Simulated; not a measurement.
Ionic part of the dielectric constant of CsH at 41 GPa, mode by mode

These are results of DFT PBE, scalar-relativistic, plane waves, PAW, not measurements. Plane waves to 420 eV; Γ-centred k mesh 6×6×6; fixed occupations. No spin polarisation. Phonons by linear response, acoustic sum rule imposed.

It takes space group Pm-3m (No. 221, cubic). Conventional cell: a = 3.062 Å, b = 3.062 Å, c = 3.062 Å, α = 90.00°, β = 90.00°, γ = 90.00°. Cs (site symmetry m-3m) is surrounded by 8 H at 2.65 Å. H (site symmetry m-3m) is surrounded by 8 Cs at 2.65 Å.

Spin–orbit coupling is left out, which matters for heavy elements. Other phases may be more stable at this pressure. The run warned that the force constants aren't converged on this k mesh, so the frequencies and all that is formed from them are rough. The bands were filled as in an insulator; under compression the gap may have closed between mesh points.

The primitive cell has V = 28.71 Å³ and ε∞,xx = 6.148. Each polar mode adds Δε = (4.92064×10⁷/V)·S/ν² along x, with S its oscillator strength in e²/amu, ν in cm⁻¹ and V in Å³.

Question: From these modes, find each Δε and ε0,xx.
| ν (cm⁻¹) | S_xx (e²/amu) |
| --- | --- |
| 915.9 | 1.527 |

Answer:
| ν (cm⁻¹) | Δε |
| --- | --- |
| 915.9 | 3.12 |

The sum is 3.119, so ε0,xx = 9.27; the run's tensor has 9.27.

Question: Where do the longitudinal modes lie for a wave vector along x?

Answer: At 1124 cm⁻¹. The Lyddane–Sachs–Teller product Π(ν_LO/ν_TO)² = 1.51 matches ε0/ε∞ = 1.51.

This CsCl-type form isn't the usual stable structure of the compound at low pressure.

Timing: the PBE phonon run behind this took 12 s of wall time on one thread (processor not recorded). The program was a development build.
